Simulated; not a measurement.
Crystal: EuMg2Sb2.

```
CELL_PARAMETERS angstrom
4.69500 0.00000 0.00000
-2.34750 4.06599 0.00000
0.00000 0.00000 7.72400
ATOMIC_POSITIONS crystal
Eu 0.00000 0.00000 0.00000
Sb 0.33333 0.66667 0.25290
Sb 0.66667 0.33333 0.74710
Mg 0.66667 0.33333 0.36920
Mg 0.33333 0.66667 0.63080
```

Base run:

| Item | Value |
| --- | --- |
| Program | unnamed code |
| Functional | PBEsol |
| Potentials or basis | built-in PAW |
| Cutoff | 420 eV |
| Density cutoff | 1680 eV |
| k mesh | 7 × 7 × 4 |
| Occupations | fermi-dirac, width 0.05 eV |
| Spin | collinear spin, ferromagnetic start |
| Starting moments | [7.0, 0.0, 0.0, 0.0, 0.0] μB |

Its results: band gap on the k mesh none (metal or under the smearing width); pressure -1.3 GPa; net moment 7.00 μB per cell; site moments Eu +6.85; Sb -0.02; Mg -0.00 μB; largest force 0.191 eV/Å.

Problem. The run is repeated on the same cell with these changes: functional from PBEsol to r2SCAN; cutoff from 420 eV to 500 eV; density cutoff from 1680 eV to 2000 eV. What comes out?

Solution. Band gap on the k mesh 0.13 eV, indirect (least direct gap 0.34 eV); pressure 0.1 GPa; net moment 7.00 μB per cell; site moments Eu +6.92; Sb -0.03; Mg -0.01 μB; largest force 0.033 eV/Å.

r2SCAN gives the wider gap, since meta-GGAs in the generalised Kohn-Sham scheme recover part of the derivative discontinuity.

Caveats: spin-orbit coupling is left out, which moves the levels of the heavy elements; a cell with one magnetic atom can't hold antiferromagnetic order, which such compounds often take; without U or exact exchange the f levels are misplaced, which can close gaps and shift moments and volumes; the PAW data sets come from PBE, with cores solved anew for the run's functional, which leaves a small shift of forces and pressure; the magnetic or orbital state may not be the lowest (some runs); odd divisions of the mesh miss points on the zone boundary, where band edges often lie, so the gap on the mesh can be too wide (some runs); the density of states is complete only up to the lowest level of the last band computed (some runs).

A k mesh can miss the band edges.

Not every run made on this cell is shown here.

Timing: of two timed runs behind this (inputs of 5 atoms), the shorter took 25 s of wall time and the longer 87 s, on 1 to 2 threads of Arm Neoverse V2 or Intel Xeon at 2.3 GHz. For example: PBEsol single point, 25 s on one thread. Launch command of the longer: `dft run input.yaml --threads 2 --pin off --max-ram 5632MiB --backend cpu --events-out ev --progress --plain --runs-dir out`. The hosts were shared, so the times are rough. The program was a development build.
